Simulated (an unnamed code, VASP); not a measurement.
**Two plane-wave programs on GaAs**

```
CELL_PARAMETERS angstrom
3.99359 0.00000 0.00000
-1.99680 3.45855 0.00000
0.00000 0.00000 6.58611
ATOMIC_POSITIONS crystal
Ga 0.33333 0.66667 0.99998
Ga 0.66667 0.33333 0.49998
As 0.33333 0.66667 0.37402
As 0.66667 0.33333 0.87402
```

Measurements of this composition are mostly on another form, of space group No. 216.

Alike in both runs: task single point; functional PBEsol; k mesh 6 × 6 × 3; no spin polarisation.

|  | VASP | unnamed code |
| --- | --- | --- |
| version | VASP 6.6.1 | unnamed code |
| potentials or method | VASP PAW PBE potentials, release 64 (Ga_d, As) | plane waves, PAW |
| plane-wave cutoff (eV) | 520 | 420 |
| occupations | gaussian, width 0.01 eV | fixed |
| valence electrons in the cell | 36 | 56 |

```tsv
	VASP	unnamed code	unnamed code less VASP
gap on the k mesh at the Fermi level (eV)	0.41	0.40	-0.013
```

The two sets of potentials don't hold the same shells in valence. The unnamed code warned: «structure_snapped_to_symmetry».
